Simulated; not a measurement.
**AlGaN₂: pressure coefficient of the gap from its deformation potential**

The calculation used DFT PBE, scalar-relativistic, plane waves, PAW. Cutoff 420 eV, mesh 12×12×6 in the first runs.

The relaxed cell is P3m1 with a = 3.172 Å, c = 5.143 Å. An equation of state gives B0 = 183.1 GPa at V0 = 11.205 Å³/atom, and gaps on the k mesh of 2.908 eV at 10.868 Å³/atom, 2.688 eV at 11.205 Å³/atom, 2.475 eV at 11.541 Å³/atom.

Predict dE_g/dP at zero pressure, and compare with cells relaxed under pressure.

A parabola in ln V through the three points has the slope a = dE_g/d ln V = -7.21 eV at V0. Since dP = −B d ln V, dE_g/dP = −a/B = 39.4 meV/GPa. Separate runs under pressure gave gaps (over the zone) of 2.564 eV at -3.03 GPa, 2.687 eV at 0.00 GPa, 2.801 eV at 3.00 GPa, a slope of 39.2 meV/GPa at zero. The two routes agree within 0.2 meV/GPa. Compression widens this gap. Pressure coefficients of semilocal functionals are as a rule better than their gaps.

Cost: 20 of the runs behind this (inputs of 4 atoms) took 9.6 to 45 s of wall time each (median 14 s), on one thread of Arm Neoverse V2 or Intel Xeon Platinum 8375C (Ice Lake). The hosts were shared with other jobs. The program was a development build.
